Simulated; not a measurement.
Computed properties of LiCNO (R3m)

All numbers come from an electronic-structure code. No spin polarisation and no zero-point or thermal motion.

Structure: LiCNO (R3m) from a database of computed structures, at its r2SCAN minimum. The symmetry is R3m (No. 160, trigonal); a = 3.235 Å, c = 14.248 Å in the conventional setting, 10.76 Å³ an atom. Li is surrounded by 3 N at 2.15 Å and 3 O at 2.27 Å; C is surrounded by 1 N at 1.18 Å and 1 O at 1.21 Å; N is surrounded by 1 C at 1.18 Å and 3 Li at 2.15 Å; O is surrounded by 1 C at 1.21 Å and 3 Li at 2.27 Å.

```cif
data_structure
_symmetry_space_group_name_H-M 'R3m:H'
_symmetry_Int_Tables_number 160
_cell_length_a 3.2354
_cell_length_b 3.2354
_cell_length_c 14.2476
_cell_angle_alpha 90.000
_cell_angle_beta 90.000
_cell_angle_gamma 120.000
_cell_volume 129.16
loop_
_atom_site_label
_atom_site_type_symbol
_atom_site_symmetry_multiplicity
_atom_site_Wyckoff_symbol
_atom_site_fract_x
_atom_site_fract_y
_atom_site_fract_z
_atom_site_occupancy
Li1 Li 3 a 0.00000 0.00000 0.00658 1
C1 C 3 a 0.33333 0.66667 0.16378 1
N1 N 3 a 0.33333 0.66667 0.08074 1
O1 O 3 a 0.33333 0.66667 0.24891 1
```

Gaps on the r2SCAN cell, each the least over its mesh and the special points:

| level | k mesh | gap (eV) | kind | edges | least direct gap (eV) | rough cost |
| --- | --- | --- | --- | --- | --- | --- |
| LDA | 10×10×10 | 4.57 | indirect | T → Γ | 4.72 | 14 core-seconds |
| PBE | 10×10×10 | 4.90 | indirect | T → Γ | 5.05 | 17 core-seconds |
| r2SCAN | 10×10×10 | 5.35 | indirect | T → Γ | 5.51 | 40 core-seconds |
| r2SCANh | 6×6×6 | 6.14 | indirect | T → Γ | 6.30 | 7 core-minutes |
| HSE06 | 6×6×6 | 6.33 | indirect | T → Γ | 6.49 | 5 core-minutes |
| DDH-PBE0 | 6×6×6 | 8.39 | indirect | T → Γ | 8.56 | 11 core-minutes |
| PBE0 | 6×6×6 | 7.09 | indirect | T → Γ | 7.25 | 5 core-minutes |
| LC-ωPBE | 6×6×6 alone | 11.95 | indirect | T → Γ | 12.13 | 2.6 core-minutes |
| G0W0@PBE (128 empty bands, 120 eV, 6×6×6) | 6×6×6 | 7.65 | – | T → Γ (mesh) | – | 17 core-minutes |

PBE: smearing of 0.02 eV; the others have fixed occupations.
Wave cutoffs: 420 eV, 500 eV (r2SCAN, r2SCANh).
A mesh marked alone had no extra points solved.
The G0W0 gap is PBE's gap over the path plus the quasiparticle shift read on the mesh. The G0W0 figures hold for the stated bands, cutoff and mesh and aren't extrapolated.
Costs come from shared machines and give only the order; PBE's includes the band path. The runs had 2 threads of Arm Neoverse N1, with other jobs on the host.

The HSE06 gap is indirect, 6.33 eV (T to Γ), below the direct gap of 6.49 eV at Γ.

r2SCAN covers 32 % of the step from PBE to HSE06, while HSE06 needs about 7 times r2SCAN's cost (on a coarser mesh). Among these functionals the gap stays indirect.

r2SCAN (ground state on 8×8×8): The clamped-ion dielectric constant comes out as 2.12 along x and y, 3.10 along z. Born charges, averaged over directions: Li +1.23, C +1.04, N -1.16, O -1.12 e. PBE (ground state on 8×8×8): The electronic dielectric tensor ε∞ is 2.17 along x and y, 3.22 along z. Born charges, averaged over directions: Li +1.24, C +1.03, N -1.15, O -1.12 e.

On the PBEsol cell (a = 3.237 Å, c = 14.249 Å), with PBEsol: All optical modes at Γ are real, from 79 to 2252 cm⁻¹ without the longitudinal term; this says nothing of other wave vectors. With the long-range field the highest mode reaches 2330 cm⁻¹. The clamped-ion dielectric constant comes out as 2.20 along x and y, 3.28 along z. With the ions relaxed, ε⁰ is 7.8 along x and y, 9.4 along z. Born charges, averaged over directions: Li +1.24, C +1.02, N -1.15, O -1.11 e.
